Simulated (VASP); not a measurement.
Input of a VASP 6.6.1 run:

File POSCAR:

```
TaS2
1.0
    3.3121429019      0.0000000000      0.0000000000
   -1.6560714509      2.8683998940      0.0000000000
    0.0000000000      0.0000000000     32.2662356213
S Ta
2 1
Direct
    0.0000000000      0.0000000000      0.4514209837
    0.0000000000      0.0000000000      0.5485199227
    0.6666666667      0.3333333333      0.4999703084
```

Contents of INCAR.step1:

```
SYSTEM = TaS2
ALGO     = Fast           ! electronic algorithm
DIPOL    = 0.5 0.5 0.500
EDIFF    = 1E-6           ! SCF threshold, eV
ENCUT    = 520            ! plane-wave cutoff, eV
GGA      = PE             ! functional
IDIPOL   = 3            
ISIF     = 2              ! what is computed and relaxed
ISMEAR   = 0              ! smearing method
IVDW     = 12             ! dispersion correction
LASPH    = .True.         ! aspherical terms in the spheres
LCHARG   = .True.         ! write CHGCAR
LDIPOL   = .True.       
LMAXMIX  = 4              ! l up to which the mixer works
LREAL    = .False.        ! projectors in reciprocal space
LWAVE    = .False.        ! write WAVECAR
NBANDS   = 18             ! bands
NELM     = 100            ! most SCF steps
PREC     = Accurate       ! precision mode
SIGMA    = 0.1            ! smearing width, eV
```

KPOINTS.step1

```
k-points
0
Gamma
  15 15 1
  0 0 0
```

The input INCAR.step2:

```
SYSTEM = TaS2
ALGO     = Fast           ! electronic algorithm
DIPOL    = 0.5 0.5 0.500
EDIFF    = 1E-6           ! SCF threshold, eV
ENCUT    = 520            ! plane-wave cutoff, eV
GGA      = PE             ! functional
ICHARG   = 11             ! starting density
IDIPOL   = 3            
ISIF     = 2              ! what is computed and relaxed
ISMEAR   = -5             ! smearing method
IVDW     = 12             ! dispersion correction
LASPH    = .True.         ! aspherical terms in the spheres
LCHARG   = .False.        ! write CHGCAR
LDIPOL   = .True.       
LMAXMIX  = 4              ! l up to which the mixer works
LORBIT   = 11             ! projections on sites
LREAL    = .False.        ! projectors in reciprocal space
LWAVE    = .False.        ! write WAVECAR
NBANDS   = 18             ! bands
NEDOS    = 2001           ! points of the DOS
NELM     = 100            ! most SCF steps
PREC     = Accurate       ! precision mode
SIGMA    = 0.1            ! smearing width, eV
```

Contents of KPOINTS.step2:

```
k-points
0
Gamma
  23 23 1
  0 0 0
```

Potentials or basis: VASP PAW PBE potentials, release 64 (S, Ta_pv).

Run with:

```console
$ cat potpaw_PBE.64/S/POTCAR potpaw_PBE.64/Ta_pv/POTCAR > POTCAR
$ cp INCAR.step1 INCAR
$ cp KPOINTS.step1 KPOINTS
$ mpirun -np 1 vasp_std > vasp.out
$ cp INCAR.step2 INCAR
$ cp KPOINTS.step2 KPOINTS
$ mpirun -np 1 vasp_std > vasp.out
```

(1) What does it give for the dispersion energy per atom?

Results:

(1) -0.288 eV.

Timing: the VASP run behind this (3 atoms in its input) needed 7.2 min (wall time) on one MPI rank of Intel Xeon Platinum 8559C (Emerald Rapids). The host was shared, so the time is rough.
